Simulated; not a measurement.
Crystal: SiO2.

```
Si O
1.0
    -5.10850    3.97895    2.47825
     5.10850   -3.97895    2.47825
     5.10850    3.97895   -2.47825
Si O
4 8
Direct
  0.14340 0.89817 0.04157
  0.85660 0.10183 0.95843
  0.14340 0.60183 0.74523
  0.85660 0.39817 0.25477
  0.90569 0.90569 0.00000
  0.90569 0.40569 0.50000
  0.03390 0.70843 0.82547
  0.88296 0.20843 0.17453
  0.12464 0.73590 0.23008
  0.50582 0.89456 0.76992
  0.12464 0.39456 0.88874
  0.50582 0.23590 0.11126
```

| Quantity | Value |
| --- | --- |
| Program | unnamed code |
| Task | relaxation of cell and atoms |
| Functional | RPBE |
| Potentials or basis | built-in PAW |
| Cutoff | 420 eV (not typed: the program's choice for these potentials) |
| k mesh | 6 × 6 × 6 |
| Occupations | fermi-dirac, width 0.05 eV |
| Spin | no spin polarisation |

At the start: volume 16.79 Å³/atom.

Question: Where does the relaxation end?

Answer: It ends after 12 steps and the volume is 18.73 Å³/atom (+11.6 %); space group Ima2 (No. 46, to 0.05 Å).

The path:
```csv
step,energy change (eV),largest force (eV/Å),volume (Å³)
1,0.0000,0.6118,201.50
2,-0.1041,0.3561,206.46
3,-0.1567,0.2018,213.69
4,-0.1784,0.0720,218.56
5,-0.1808,0.0521,219.17
6,-0.1818,0.0076,218.94
7,-0.2633,0.0072,218.94
8,-0.2709,0.0123,223.15
9,-0.2693,0.0041,224.21
10,-0.2867,0.0044,224.21
11,-0.2869,0.0023,224.80
12,-0.2884,0.0025,224.80
```

Final structure:
```
CELL_PARAMETERS angstrom
-4.99850 4.32977 2.59672
4.99850 -4.32977 2.59672
4.99850 4.32977 -2.59672
ATOMIC_POSITIONS crystal
Si 0.14932 0.90667 0.05675
Si 0.84992 0.09257 0.94325
Si 0.14932 0.59257 0.74266
Si 0.84992 0.40667 0.25734
O 0.94211 0.94211 0.00000
O 0.94211 0.44211 0.50000
O 0.07491 0.72793 0.84698
O 0.88096 0.22793 0.15302
O 0.07202 0.72773 0.22445
O 0.50328 0.84757 0.77555
O 0.07202 0.34757 0.84429
O 0.50328 0.22773 0.15571
```

Caveat: the plane-wave basis is chosen anew once the cell has moved, so the energies of steps on either side of that aren't comparable; the pressure holds a Pulay correction of +0.4 GPa for the finite cutoff; the volume moved by +12 % from the deposited cell, more than functionals usually miss; the PAW data sets come from PBE, with cores solved anew for the run's functional, which leaves a small shift of forces and pressure.

A run of the RPBE cell relaxation behind this (12 atoms in its input) took 3 min on 4 threads of Arm Neoverse V2, with a peak memory of 0.75 GiB. Launch command: `dft run input.yaml --threads 4 --pin off --max-ram 11264MiB --backend cpu --events-out ev --progress --plain --runs-dir out`. The host was shared with other jobs. The program was a development build.
